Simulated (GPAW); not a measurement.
FeCu:

```xyz
2
Lattice="1.4383 -1.9879 0.0000 1.4383 1.9879 0.0000 0.0000 0.0000 4.1381" Properties=species:S:1:pos:R:3 pbc="T T T"
Cu    1.4383    0.0000    2.0691
Fe    0.0000    0.0000    0.0000
```

The cell comes from a database or a generator and needn't be the stable form of this composition.

Program: GPAW 26.7.0. Alike in all runs: task band structure; spin collinear, ferromagnetic start; cell as given; k mesh 8 × 8 × 5; cutoff (eV) 600; smearing fermi-dirac 0.05 eV.

Task: Order these runs on this cell by their pressure, lowest first.
A. level revPBE; potentials or basis the program's PAW data sets (release 1.2.1) made for this functional, pw
B. level LDA; potentials or basis the program's PAW data sets (release 1.2.1) made for this functional, pw
C. level PBEsol; potentials or basis PAW data sets generated in the run's folder for this functional, pw
D. level BLYP; potentials or basis PAW data sets generated in the run's folder for this functional, pw; eigensolver davidson

Result: B (-13.3 GPa), C (-5.1 GPa), A (7.1 GPa), D (9.1 GPa).

Caveats: with these Cu and Au data sets, volumes or pressures lay over 1.5 % or 2 GPa off other programs in two to four cells of ten.

Runs at the PBE level aren't shown here.

Wall-clock times with 2 atoms in the input: revPBE band structure, 1.7 min; LDA band structure, 1.7 min; PBEsol band structure, 1.8 min; BLYP band structure, 1.8 min. They ran on one thread of Arm Neoverse V1. Each time covers all that its run computed. The hosts were shared with other jobs, which can slow a run.
